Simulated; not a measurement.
Crystal: InRh.

```
In Rh
1.0
     3.19600    0.00000    0.00000
     0.00000    3.19600    0.00000
     0.00000    0.00000    3.19600
In Rh
1 1
Direct
  0.50000 0.50000 0.50000
  0.00000 0.00000 0.00000
```

Base run:

- Program: an electronic-structure code
- Functional: LDA
- Potentials or basis: built-in PAW
- Cutoff: 420 eV (not typed: the program's choice for these potentials)
- k mesh: 8 × 8 × 8
- Occupations: fermi-dirac, width 0.05 eV
- Spin: no spin polarisation

Its results: band gap on the k mesh none (metal or under the smearing width); pressure -5.9 GPa.

The run is repeated on the same cell with these changes: functional from LDA to PBEsol. What comes out?

Band gap on the k mesh none (metal or under the smearing width); pressure -1.2 GPa.

PBEsol binds less tightly than LDA, so the same cell stands under more pressure.

Caveats: spin-orbit coupling is left out, which moves the levels of the heavy elements; the PAW data sets come from PBE, with cores solved anew for the run's functional, which leaves a small shift of forces and pressure.

Wall times with 2 atoms in the input: PBEsol band structure, 3.4 s; LDA band structure, 3.7 s. They ran on 2 threads of Intel Xeon at 2.5 GHz (Skylake/Cascade Lake). The times give a sense of scale, and aren't a controlled comparison. The hosts were shared with other jobs. The program was a development build.
